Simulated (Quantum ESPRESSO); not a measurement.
**TaS2: band structure with PBE**

Crystal: TaS2.

```
Ta S
1.0
     3.33852    0.00000    0.00000
    -1.66926    2.89124    0.00000
     0.00000    0.00000   12.55107
Ta S
2 4
Direct
  0.00000 0.00000 0.75000
  0.00000 0.00000 0.25000
  0.33333 0.66667 0.37347
  0.66667 0.33333 0.87347
  0.66667 0.33333 0.62653
  0.33333 0.66667 0.12653
```

The cell is a database's computed one.

```
Program             : Quantum ESPRESSO 7.5
Task                : band structure
Functional          : PBE
Potentials or basis : PseudoDojo 0.4 FR PBE standard
Cutoff              : 789 eV
Density cutoff      : 3157 eV
k mesh              : 9 × 9 × 3
Occupations         : fermi-dirac, width 0.05 eV
Spin                : spin-orbit coupling, no magnetisation
Mixing beta         : 0.5
Most SCF iterations : 120
SCF threshold       : 1.2e-09 Ry
```

- Pressure: 1.4 GPa
- Largest force: 0.196 eV/Å
- Band gap on the k mesh: none (metal or under the smearing width)

Forces on the atoms (eV/Å):
```
Ta   0.000  0.000  0.000
Ta   0.000  0.000  0.000
S    0.000  0.000  0.196
S    0.000  0.000  0.196
S    0.000  0.000 -0.196
S    0.000  0.000 -0.196
```

Stress tensor (GPa, compression positive):
```
0.78 0.00 0.00
0.00 0.78 0.00
0.00 0.00 2.70
```

Levels at the corners of the path, in eV from the Fermi level:
```csv
point,band 46,band 47,band 48,band 49,band 50,band 51
Γ,-1.33,-0.51,-0.51,0.71,0.71,1.58
M,-1.36,-1.06,-1.06,-0.41,-0.41,-0.16
K,-1.85,-1.80,-1.80,0.48,0.48,0.83
Γ,-1.33,-0.51,-0.51,0.71,0.71,1.58
A,-1.34,-1.34,-1.34,1.30,1.30,1.30
L,-1.36,-1.36,-1.36,-0.23,-0.23,-0.23
H,-1.84,-1.78,-1.78,0.49,0.49,0.84
A,-1.34,-1.34,-1.34,1.30,1.30,1.30
L,-1.36,-1.36,-1.36,-0.23,-0.23,-0.23
M,-1.36,-1.06,-1.06,-0.41,-0.41,-0.16
K,-1.85,-1.80,-1.80,0.48,0.48,0.83
H,-1.84,-1.78,-1.78,0.49,0.49,0.84
```

Wall time 16 min on 1 thread of AMD EPYC 9B45 (Zen 5) (shared host), peak memory 0.88 GiB.

Caveat: this functional lacks dispersion, which binds the layers, so the pressure and a relaxed spacing across them are unreliable.
